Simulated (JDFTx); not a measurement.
# HgS (F-43m) in JDFTx: convergence with k mesh

Aim: find how far k mesh must go before the results for HgS settle, at LDA. This setting moves, with any that are tied to it; all else stays.

All numbers are computed with JDFTx 1.7.0 (patched build); they aren't measurements. Logs are shortened: lines on timing, memory, paths and dates and some standing lists are left out, and cuts for length are marked. The log counts tension as positive stress, the text compression.

## 1. The crystal as given

The structure is cubic, space group F-43m (No. 216). The conventional cell has a = 5.852 Å, b = 5.852 Å, c = 5.852 Å, α = 90.00°, β = 90.00°, γ = 90.00°. Hg (site symmetry -43m) has 4 S at 2.53 Å as nearest neighbours. Around S (site symmetry -43m) lie 4 Hg at 2.53 Å.

Measurements of this composition are mostly on another form, of space group No. 152.

## 2. With k mesh 1 × 1 × 1

Contents of HgS.in:

```
include HgS.lattice
coords-type Lattice
include HgS.ionpos

ion-species pseudo/Hg.upf
ion-species pseudo/S.upf
elec-cutoff 30 240
elec-ex-corr lda-PW
kpoint-folding 1 1 1
elec-smearing Fermi 0.0018374661
elec-n-bands 19
electronic-SCF nIterations 100 energyDiffThreshold 1e-09
electronic-minimize nIterations 30 energyDiffThreshold 1e-7
converge-empty-states yes
forces-output-coords Cartesian

dump-name run.$VAR
dump End Ecomponents EigStats BandEigs Kpoints Forces Stress
```

Contents of HgS.lattice:

```
lattice \
    0.0000000000     5.5290551817     5.5290551817 \
    5.5290551817     0.0000000000     5.5290551817 \
    5.5290551817     5.5290551817     0.0000000000
```

Contents of HgS.ionpos:

```
ion Hg     0.0000000000     0.0000000000     0.0000000000 1
ion S      0.7500000000     0.7500000000     0.7500000000 1
```

Potentials or basis: PseudoDojo-SR-LDA-0.4.1-stringent.

Command:

```sh
$ jdftx -c 1 -i HgS.in -o HgS.out
```

The program printed:

```text
*************** JDFTx 1.7.0 (patched build) ***************

Input parsed successfully to the following command list (including defaults):
[... the input with its defaults ...]

---------- Setting up symmetries ----------

Found 48 point-group symmetries of the bravais lattice
Found 24 space-group symmetries with basis
Applied RMS atom displacement 0 bohrs to make symmetries exact.

---------- Initializing the Grid ----------
R =
[            0      5.52906      5.52906  ]
[      5.52906            0      5.52906  ]
[      5.52906      5.52906            0  ]
unit cell volume = 338.051
G =
[  -0.568197   0.568197   0.568197  ]
[   0.568197  -0.568197   0.568197  ]
[   0.568197   0.568197  -0.568197  ]
Minimum fftbox size, Smin = [  56  56  56  ]
Chosen fftbox size, S = [  56  56  56  ]

---------- Initializing tighter grid for wavefunction operations ----------
R =
[            0      5.52906      5.52906  ]
[      5.52906            0      5.52906  ]
[      5.52906      5.52906            0  ]
unit cell volume = 338.051
G =
[  -0.568197   0.568197   0.568197  ]
[   0.568197  -0.568197   0.568197  ]
[   0.568197   0.568197  -0.568197  ]
Minimum fftbox size, Smin = [  40  40  40  ]
Chosen fftbox size, S = [  40  40  40  ]

---------- Exchange Correlation functional ----------
Initalized Slater LDA exchange.
Initalized Perdew-Wang LDA correlation.

---------- Setting up pseudopotentials ----------
Width of ionic core gaussian charges (only for fluid interactions / plotting) set to 0

Reading pseudopotential file 'pseudo/Hg.upf':
  'Hg' pseudopotential, 'SLA  PW   NOGX NOGC' functional
  Generated using ONCVPSP code by D. R. Hamann
[... 58 lines left out ...]
	FillingsUpdate:  mu: +0.314877143  nElectrons: 26.000000
SCF: Cycle:  3   F: -166.372240223881363   dF: -1.274e-05   |Residual|: 1.863e-03   |deigs|: 9.016e-04
	FillingsUpdate:  mu: +0.315035508  nElectrons: 26.000000
SCF: Cycle:  4   F: -166.372241433495844   dF: -1.210e-06   |Residual|: 7.071e-04   |deigs|: 4.940e-04
	FillingsUpdate:  mu: +0.315134400  nElectrons: 26.000000
SCF: Cycle:  5   F: -166.372242257857550   dF: -8.244e-07   |Residual|: 1.980e-04   |deigs|: 2.431e-04
	FillingsUpdate:  mu: +0.315138053  nElectrons: 26.000000
SCF: Cycle:  6   F: -166.372242337288469   dF: -7.943e-08   |Residual|: 1.356e-04   |deigs|: 9.435e-05
	FillingsUpdate:  mu: +0.315134465  nElectrons: 26.000000
SCF: Cycle:  7   F: -166.372242387238231   dF: -4.995e-08   |Residual|: 4.708e-05   |deigs|: 8.877e-05
	FillingsUpdate:  mu: +0.315139437  nElectrons: 26.000000
SCF: Cycle:  8   F: -166.372242398299903   dF: -1.106e-08   |Residual|: 1.499e-05   |deigs|: 6.908e-05
	FillingsUpdate:  mu: +0.315136905  nElectrons: 26.000000
SCF: Cycle:  9   F: -166.372242402072885   dF: -3.773e-09   |Residual|: 5.356e-06   |deigs|: 5.697e-05
	FillingsUpdate:  mu: +0.315136650  nElectrons: 26.000000
SCF: Cycle: 10   F: -166.372242403529185   dF: -1.456e-09   |Residual|: 3.940e-06   |deigs|: 4.501e-05
	FillingsUpdate:  mu: +0.315136098  nElectrons: 26.000000
SCF: Cycle: 11   F: -166.372242404108590   dF: -5.794e-10   |Residual|: 2.942e-06   |deigs|: 4.031e-05
	FillingsUpdate:  mu: +0.315136374  nElectrons: 26.000000
SCF: Cycle: 12   F: -166.372242404358644   dF: -2.501e-10   |Residual|: 1.167e-06   |deigs|: 3.348e-05
SCF: Converged (|Delta E|<1.000000e-09 for 2 iters).

Setting wave functions to eigenvectors of Hamiltonian
Converging empty states (this may take a while): |deigs|: 1.134e-04

# Stress tensor in Cartesian coordinates [Eh/a0^3]:
[  -0.00174657            0            0  ]
[            0  -0.00174657            0  ]
[            0            0  -0.00174657  ]

# Ionic positions in lattice coordinates:
ion Hg   0.000000000000000   0.000000000000000   0.000000000000000 1
ion S   0.750000000000000   0.750000000000000   0.750000000000000 1

# Forces in Cartesian coordinates:
force Hg   0.000000000000000   0.000000000000000  -0.000000000000000 1
force S  -0.000000000000000  -0.000000000000000  -0.000000000000000 1

# Energy components:
   Eewald =      -99.0885614767259568
       EH =       52.7301919282185310
     Eloc =     -159.9471300081868606
      Enl =        7.6125120844736269
      Exc =      -30.6485077869519635
 Exc_core =       11.0383360742649810
       KE =       51.9379342198841698
-------------------------------------
     Etot =     -166.3652249650234864
       TS =        0.0070174393351635
-------------------------------------
        F =     -166.3722424043586443

IonicMinimize: Iter:   0  F: -166.372242404358644  |grad|_K:       -nan
IonicMinimize: None of the convergence criteria satisfied after 0 iterations.

#--- Lowdin population analysis ---
# oxidation-state Hg +0.268
# oxidation-state S -0.182

Dumping 'run.eigStats' ...
	eMin: -3.938185 at state 0 ( [ +0.000000 +0.000000 +0.000000 ] spin 0 )
	HOMO: +0.313863 at state 0 ( [ +0.000000 +0.000000 +0.000000 ] spin 0 )
	mu  : +0.315137
	LUMO: +0.510412 at state 0 ( [ +0.000000 +0.000000 +0.000000 ] spin 0 )
	eMax: +0.724157 at state 0 ( [ +0.000000 +0.000000 +0.000000 ] spin 0 )
	HOMO-LUMO gap: +0.196549
	Optical gap  : +0.196549 at state 0 ( [ +0.000000 +0.000000 +0.000000 ] spin 0 )
Done!
[note: the HOMO, LUMO and gaps printed at the end count levels as full or empty at half filling, so they show a gap where a level is partly filled]
[note: mu as printed may lie anywhere between the filled and the empty levels]
```

It took 4.2 s on 1 thread of Intel Xeon Platinum 8488C (Sapphire Rapids), shared host; peak memory 0.08 GiB.

What came out:

```yaml
Free_energy: -4527.2193 eV
Pressure: 51.4 GPa
Loewdin_charges: Hg +0.27; S -0.18 e
```

## 3. With k mesh 2 × 2 × 2

HgS.in, as its differences from that of step 2:

```diff
@@ -8,3 +8,3 @@
 elec-ex-corr lda-PW
-kpoint-folding 1 1 1
+kpoint-folding 2 2 2
 elec-smearing Fermi 0.0018374661
```

HgS.lattice is that of step 2.

HgS.ionpos is that of step 2.

Potentials or basis: PseudoDojo-SR-LDA-0.4.1-stringent.

Command:

```sh
$ jdftx -c 1 -i HgS.in -o HgS.out
```

It took 7.4 s on 1 thread of Intel Xeon Platinum 8488C (Sapphire Rapids), shared host; peak memory 0.08 GiB.

Results:

* Free energy: -4536.5599 eV
* Pressure: 2.0 GPa
* Band gap on the k mesh: none (metal or under the smearing width)
* Loewdin charges: Hg +1.06; S -0.88 e

## 4. With k mesh 3 × 3 × 3

HgS.in, as its differences from that of step 3:

```diff
@@ -8,3 +8,3 @@
 elec-ex-corr lda-PW
-kpoint-folding 2 2 2
+kpoint-folding 3 3 3
 elec-smearing Fermi 0.0018374661
```

HgS.lattice is that of step 3.

HgS.ionpos is that of step 3.

Command:

```sh
$ jdftx -c 1 -i HgS.in -o HgS.out
```

Wall time 9.3 s (1 thread of Intel Xeon Platinum 8488C (Sapphire Rapids), shared host); peak memory 0.09 GiB.

Results:

- Free energy: -4537.3492 eV
- Pressure: -0.5 GPa
- Band gap on the k mesh: none (metal or under the smearing width)

## 5. With k mesh 4 × 4 × 4

HgS.in, as its differences from that of step 4:

```diff
@@ -8,3 +8,3 @@
 elec-ex-corr lda-PW
-kpoint-folding 3 3 3
+kpoint-folding 4 4 4
 elec-smearing Fermi 0.0018374661
```

HgS.lattice is that of step 4.

HgS.ionpos is that of step 4.

Command:

```sh
$ jdftx -c 1 -i HgS.in -o HgS.out
```

Wall time 16 s (1 thread of Intel Xeon Platinum 8488C (Sapphire Rapids), shared host); peak memory 0.09 GiB.

What came out:

| Item | Value |
| --- | --- |
| Free energy | -4537.5052 eV |
| Pressure | -1.2 GPa |
| Band gap on the k mesh | none (metal or under the smearing width) |

## 6. With k mesh 5 × 5 × 5

HgS.in, as its differences from that of step 5:

```diff
@@ -8,3 +8,3 @@
 elec-ex-corr lda-PW
-kpoint-folding 4 4 4
+kpoint-folding 5 5 5
 elec-smearing Fermi 0.0018374661
```

HgS.lattice is that of step 5.

HgS.ionpos is that of step 5.

Potentials or basis: PseudoDojo-SR-LDA-0.4.1-stringent.

Command:

```sh
$ jdftx -c 1 -i HgS.in -o HgS.out
```

Run time: 20 s. Hardware: 1 thread of Intel Xeon Platinum 8488C (Sapphire Rapids), shared host; peak memory 0.09 GiB.

The run converged. Its results:

```yaml
Free_energy: -4537.5429 eV
Pressure: -1.4 GPa
Band_gap_on_the_k_mesh: none (metal or under the smearing width)
```

## 7. With k mesh 6 × 6 × 6

HgS.in, as its differences from that of step 6:

```diff
@@ -8,3 +8,3 @@
 elec-ex-corr lda-PW
-kpoint-folding 5 5 5
+kpoint-folding 6 6 6
 elec-smearing Fermi 0.0018374661
```

HgS.lattice is that of step 6.

HgS.ionpos is that of step 6.

Command:

```sh
$ jdftx -c 1 -i HgS.in -o HgS.out
```

Wall time 32 s (1 thread of Intel Xeon Platinum 8488C (Sapphire Rapids), shared host); peak memory 0.09 GiB.

Results (log left out):

```yaml
Free_energy: -4537.5535 eV
Pressure: -1.5 GPa
Band_gap_on_the_k_mesh: none (metal or under the smearing width)
```

## 8. With k mesh 8 × 8 × 8

HgS.in, as its differences from that of step 7:

```diff
@@ -8,3 +8,3 @@
 elec-ex-corr lda-PW
-kpoint-folding 6 6 6
+kpoint-folding 8 8 8
 elec-smearing Fermi 0.0018374661
```

HgS.lattice is that of step 7.

HgS.ionpos is that of step 7.

Command:

```sh
$ jdftx -c 1 -i HgS.in -o HgS.out
```

Wall time 55 s (1 thread of Intel Xeon Platinum 8488C (Sapphire Rapids), shared host); peak memory 0.12 GiB.

Results (log left out):

```
Free energy            : -4537.5585 eV
Pressure               : -1.5 GPa
Band gap on the k mesh : none (metal or under the smearing width)
```

## 9. With k mesh 10 × 10 × 10

HgS.in, as its differences from that of step 8:

```diff
@@ -8,3 +8,3 @@
 elec-ex-corr lda-PW
-kpoint-folding 8 8 8
+kpoint-folding 10 10 10
 elec-smearing Fermi 0.0018374661
```

HgS.lattice is that of step 8.

HgS.ionpos is that of step 8.

Potentials or basis: PseudoDojo-SR-LDA-0.4.1-stringent.

Command:

```sh
$ jdftx -c 1 -i HgS.in -o HgS.out
```

It took 85 s on 1 thread of Intel Xeon Platinum 8488C (Sapphire Rapids), shared host; peak memory 0.16 GiB.

Results (log left out):

| Quantity | Value |
| --- | --- |
| Free energy | -4537.5593 eV |
| Pressure | -1.5 GPa |
| Band gap on the k mesh | none (metal or under the smearing width) |

## 10. Summary

```tsv
k mesh	energy less the tightest run, at zero smearing (meV/atom)	pressure (GPa)	SCF cycles	CPU time (s)	peak memory (GiB)
1 × 1 × 1	5217.60	51.39	13	4.2	0.08
2 × 2 × 2	505.54	2.02	13	7.4	0.08
3 × 3 × 3	106.71	-0.53	14	9.3	0.09
4 × 4 × 4	27.69	-1.22	14	16	0.09
5 × 5 × 5	8.50	-1.43	14	20	0.09
6 × 6 × 6	3.01	-1.50	14	32	0.09
8 × 8 × 8	0.44	-1.53	14	55	0.12
10 × 10 × 10	0.00	-1.53	14	85	0.16
```

Against the tightest run, the energy stays within 1 meV/atom from 8 × 8 × 8 on; the pressure stays within 0.1 GPa from 6 × 6 × 6 on. Meshes of other sizes hit other points, so gaps and Fermi surfaces needn't settle smoothly. The tightest run that finished is the yardstick and may itself not be fully converged.

Caveats: the empty levels aren't tightly converged.
